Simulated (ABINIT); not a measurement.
A calculation with ABINIT 10.8.3 (patched build) of CaP2Ru2 (native input, structure typed inline):

Contents of run.abi:

```
# Pseudopotentials
pp_dirpath "./"
pseudos "Ru.GGA_PBE-JTH.xml, Ca.GGA_PBE-JTH.xml, P.GGA_PBE-JTH.xml"

# Structure
acell 3*1.0 Angstrom
rprim
    -2.0232976856     2.0232976856     4.9636705479
     2.0232976856    -2.0232976856     4.9636705479
     2.0232976856     2.0232976856    -4.9636705479
ntypat 3
znucl 44 20 15
natom 5
typat 1 1 2 3 3
xred
     0.2500000000     0.7500000000     0.5000000000
     0.7500000000     0.2500000000     0.5000000000
     0.0000000000     0.0000000000     0.0000000000
     0.3642886000     0.3642886000     0.0000000000
     0.6357114000     0.6357114000     0.0000000000

# Plane-wave basis
ecut 20.0
pawecutdg 40.0

# k points
kptopt 1
ngkpt 9 9 9
nshiftk 1
shiftk 0.0 0.0 0.0

# Exchange and correlation
ixc 11

# Bands and occupations
nband 32
occopt 3
tsmear 0.05 eV

# SCF cycle
nstep 100
tolvrs 1.0e-9

# Output
iomode 3
prtwf 0
prteig 0
prtebands 0
prtden 1
prtvha 1
prtvclmb 1
prtpot 1
```

Potentials or basis: JTH PAW PBE v2.0.

The run is started by

```bash
$ abinit run.abi > log 2>&1
```

The cell is a database's computed one.

Problem. Write the same calculation in another form: ASE script, structure typed inline.

Solution. As run:

Contents of run.py:

```python
import json, os
import numpy as np
from ase.units import GPa
from ase.calculators.abinit import Abinit, AbinitProfile
from ase import Atoms

atoms = Atoms(['Ru', 'Ru', 'Ca', 'P', 'P'],
              cell=[[-2.0232976856, 2.0232976856, 4.9636705479], [2.0232976856, -2.0232976856, 4.9636705479], [2.0232976856, 2.0232976856, -4.9636705479]],
              scaled_positions=[[0.25, 0.75, 0.5], [0.75, 0.25, 0.5], [0.0, 0.0, 0.0], [0.3642886, 0.3642886, 0.0], [0.6357114, 0.6357114, 0.0]],
              pbc=True)

profile = AbinitProfile(command='abinit', pp_paths=[os.path.abspath('pseudos')])
params = dict(
    pps='pawxml', xc='PBE',
    ecut=544.2277,
    pawecutdg=1088.4554,
    kptopt=1,
    ngkpt=[9, 9, 9],
    nshiftk=1,
    shiftk=[0.0, 0.0, 0.0],
    ixc=11,
    nband=32,
    occopt=3,
    tsmear=0.05,
    nstep=100,
    tolvrs=1e-09,
    prtwf=0,
    prtden=0,
)

atoms.calc = Abinit(profile=profile, directory='run', **params)
energy = atoms.get_potential_energy()
forces = atoms.get_forces()
stress = atoms.get_stress()
print(f'energy {energy:.6f} eV')
print('forces (eV/A)')
print(np.round(forces, 5))
print('stress (GPa, Voigt, tension positive)', np.round(stress / GPa, 4))
json.dump(dict(energy=energy, forces=forces.tolist(), stress=stress.tolist(), cell=atoms.cell.tolist(), frac=atoms.get_scaled_positions(wrap=False).tolist()), open('results.json', 'w'))
```

Potentials or basis: JTH PAW PBE v2.0.

Command:

```console
$ python run.py
```

Both were run:

|  | native input, structure typed inline | ASE script, structure typed inline |
| --- | --- | --- |
| Pressure | 2.5 GPa | 2.5 GPa |
| Largest force | 0.412 eV/Å | 0.412 eV/Å |
| Band gap on the k mesh | none (metal or under the smearing width) | none (metal or under the smearing width) |
| Valence electrons inside the program's atomic spheres | Ru 13.87; Ca 7.45; P 1.58 | Ru 13.87; Ca 7.45; P 1.58 |

Keys that steer only the numerical path or the files written may differ.

Run times: of two timed runs behind this (PBE single point; inputs of 5 atoms), the shorter needed 7.1 min of wall time and the longer 7.2 min, on one thread of Arm Neoverse V1. The hosts were shared with other jobs.
